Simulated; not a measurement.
Write the native input for the program that does the following.

| Property | Result |
| --- | --- |
| Task | relaxation of cell and atoms |
| Functional | BLYP |
| Dispersion | D3(BJ) |
| Potentials or basis | built-in PAW |
| Cutoff | 420 eV (not typed: the program's choice for these potentials) |
| k mesh | 6 × 6 × 5 |
| Occupations | fermi-dirac, width 0.05 eV |
| Spin | no spin polarisation |

Crystal: SiO2.

```xyz
9
Lattice="4.9166 0.0000 0.0000 -2.4583 4.2579 0.0000 0.0000 0.0000 5.4316" Properties=species:S:1:pos:R:3 pbc="T T T"
Si    2.3049    0.0000    3.6211
Si    1.3058    2.2618    0.0000
Si   -1.1524    1.9961    1.8105
O     3.2409    0.6154    2.4561
O     2.7632    2.4989    0.6455
O     1.3708    1.1435    4.2666
O     0.3049    1.7589    1.1650
O     0.7826    3.6424    4.7861
O    -1.0875    3.1144    2.9756
```

The cell comes from a database or a generator and needn't be the stable form of this composition.

These files were run (other wordings do the same):

input.yaml

```yaml
crystal:
  lattice:
    - [4.9165578074, 0.0, 0.0]
    - [-2.4582789037, 4.2578639604, 0.0]
    - [0.0, 0.0, 5.4316252501]
  atoms:
    - { symbol: Si, position: [0.46879823, 0.0, 0.6666666667] }
    - { symbol: Si, position: [0.53120177, 0.53120177, 0.0] }
    - { symbol: Si, position: [0.0, 0.46879823, 0.3333333333] }
    - { symbol: O, position: [0.73143979, 0.14453836, 0.4521804] }
    - { symbol: O, position: [0.85546164, 0.58690143, 0.1188470667] }
    - { symbol: O, position: [0.41309857, 0.26856021, 0.7855137333] }
    - { symbol: O, position: [0.26856021, 0.41309857, 0.2144862667] }
    - { symbol: O, position: [0.58690143, 0.85546164, 0.8811529333] }
    - { symbol: O, position: [0.14453836, 0.73143979, 0.5478196] }
hamiltonian:
  xc: blyp
  pseudopotentials: { kind: paw }
  dispersion: d3bj
kpoints:
  mp_grid: { grid: [6, 6, 5] }
scf:
  occupations: { method: fermi_dirac, width: 0.05 }
output:
  forces: true
  stress: true
  eigenvalues: true
relax:
  f_tol: 0.01
  max_steps: 40
  cell: { stress_tol: 0.05 }
```

Potentials or basis: built-in PAW.

Launch:

```sh
$ dft run input.yaml --threads 4 --pin off --max-ram 11264MiB --backend cpu --events-out ev --progress --plain --runs-dir out
```

It gave:

```json
{
 "Relaxed volume": "12.36 Å³/atom",
 "Relaxed cell": "a = 4.880 Å, b = 4.880 Å, c = 5.394 Å, α = 90.00°, β = 90.00°, γ = 120.00°",
 "Space group after relaxing (to 0.05 Å)": "P3_221 (No. 154)",
 "Energy gained by relaxing": "4.5 meV/atom",
 "Ionic steps": "9",
 "Pressure after relaxing": "0.0 GPa",
 "Band gap on the k mesh": "5.97 eV, indirect (least direct gap 6.22 eV)"
}
```

Caveat: odd divisions of the mesh miss points on the zone boundary, where band edges often lie, so the gap on the mesh can be too wide; the plane-wave basis is chosen anew once the cell has moved, so the energies of steps on either side of that aren't comparable; the pressure holds a Pulay correction of +0.8 GPa for the finite cutoff; the PAW data sets come from PBE, with cores solved anew for the run's functional, which leaves a small shift of forces and pressure.

Wall time 26 s on 4 threads of Arm Neoverse V2, on a shared host, peak memory 0.42 GiB.
